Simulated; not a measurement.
**Energy landscape near a Si structure**

Computed with DFT PBE, scalar-relativistic, plane waves, PAW.

Settings: cutoff 420 eV, Γ-centred mesh 8×8×8 on the computed 8-atom cell, Gaussian smearing of 0.10 eV; no spin polarisation.

Reference cell:

```
CELL_PARAMETERS angstrom
4.37522 -2.57734 0.00000
4.37522 2.57734 0.00000
0.00000 0.00000 5.18307
ATOMIC_POSITIONS crystal
Si 0.65562 0.34438 0.82587
Si 0.34438 0.65562 0.17413
Si 0.84438 0.15562 0.32587
Si 0.15562 0.84438 0.67413
Si 0.70571 0.70571 0.50000
Si 0.20571 0.20571 0.00000
Si 0.29429 0.29429 0.50000
Si 0.79429 0.79429 0.00000
```

Each variant moves atoms of this cell by the vectors given, if any (Å), and then applies a symmetric strain (tensor components, Cartesian axes). The reference cell isn't relaxed at this level. Energies are per atom at zero smearing, counted from the lowest variant. Pressure is positive in compression.

1. strain (xx yy zz yz xz xy, %) -2.50 -3.20 -1.76 0.00 1.00 0.00; moves: Si1 (0.005, -0.165, 0.023); Si2 (-0.005, 0.165, -0.023); Si3 (0.005, 0.165, 0.023); Si4 (-0.005, -0.165, -0.023); Si5 (-0.036, -0.054, -0.114); Si6 (-0.036, 0.054, -0.114); Si7 (0.036, 0.054, 0.114); Si8 (0.036, -0.054, 0.114)
2. strain (xx yy zz yz xz xy, %) 0.13 -1.43 0.02 0.00 0.00 0.00; moves: Si1 (0.000, 0.047, -0.003); Si2 (0.000, -0.047, 0.003); Si3 (0.000, -0.047, -0.003); Si4 (0.000, 0.047, 0.003); Si5 (-0.071, 0.000, 0.000); Si6 (-0.071, 0.000, 0.000); Si7 (0.071, 0.000, 0.000); Si8 (0.071, 0.000, 0.000)
3. strain (xx yy zz yz xz xy, %) 0.98 0.56 3.77 0.00 0.00 0.00; moves: Si1 (0.000, -0.037, 0.001); Si2 (0.000, 0.037, -0.001); Si3 (0.000, 0.037, 0.001); Si4 (0.000, -0.037, -0.001); Si5 (0.020, 0.000, 0.000); Si6 (0.020, 0.000, 0.000); Si7 (-0.020, 0.000, 0.000); Si8 (-0.020, 0.000, 0.000)

```tsv
variant	ΔE (meV/atom)	P (GPa)	largest force (eV/Å)	gap on mesh (eV)	space group
1	?	?	?	?	?
2	0.0	3.15	0.39	0	Cmce
3	6.7	-4.54	0.28	0	Cmce
```

Problem. Give the withheld rows.

Solution.
| variant | ΔE (meV/atom) | P (GPa) | largest force (eV/Å) | gap on mesh (eV) | space group |
| --- | --- | --- | --- | --- | --- |
| 1 | 68.3 | 11.01 | 0.87 | 0 | C2/c |

This form isn't the element's structure at ambient conditions.

Run times: 3 timed runs behind this (PBE single point; inputs of 8 atoms) took 30 to 57 s of wall time each, on one thread (processor not recorded). Launch command: `dft run input.yaml --threads 1 --pin off --max-ram 2560MiB --backend cpu --events-out ev --progress --plain --runs-dir out`. The program was a development build.
